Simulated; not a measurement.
# AgI under changes of volume

One of the cells (33.902 Å³/atom); the others are scaled copies at fixed shape and fractional positions:

```
I Ag
1.0
     0.00000    3.23650    3.23650
     3.23650    0.00000    3.23650
     3.23650    3.23650    0.00000
I Ag
1 1
Direct
  0.75000 0.75000 0.75000
  0.00000 0.00000 0.00000
```

Measurements of this composition are mostly on another form, of space group No. 229.

| Property | Result |
| --- | --- |
| Program | unnamed code |
| Functional | PBE |
| Potentials or basis | built-in PAW |
| Cutoff | 420 eV (not typed: the program's choice for these potentials) |
| k mesh | 7 × 7 × 7 |
| Occupations | fermi-dirac, width 0.05 eV |
| Spin | no spin polarisation |

```tsv
volume (Å³/atom)	energy over the lowest point (meV/atom)	pressure (GPa)
31.868	60.15	4.9
32.546	?	?
33.224	26.76	3.0
33.902	15.65	2.2
34.580	7.72	1.5
35.258	2.60	0.9
35.936	0.00	0.3
```

Question: What does the run at 32.546 Å³/atom give?

Answer: Energy over the lowest point 41.45 meV/atom; pressure 3.9 GPa.

Worked out: A Birch-Murnaghan fit of order 3 (a polynomial in V^(-2/3)) to the other rows has its minimum at 36.39 Å³/atom, just outside them, with B0 = V·E''(V) = 26 GPa and B' = 5.3. It gives 41.44 meV/atom at 32.546 Å³/atom, against the run's 41.45, and -dE/dV = 3.9 GPa, against 3.9.

Energies are extrapolated to zero smearing.

Cost: 7 timed runs behind this (PBE single point; inputs of 2 atoms) needed 0.99 to 1.4 s of wall time each (median 1.1 s), on 2 threads of Intel Xeon Platinum 8488C (Sapphire Rapids). Launch command: `dft run input.yaml --threads 2 --pin off --max-ram 5120MiB --backend cpu --events-out ev --progress --plain --runs-dir out`. The hosts were shared with other jobs. The program was a development build.
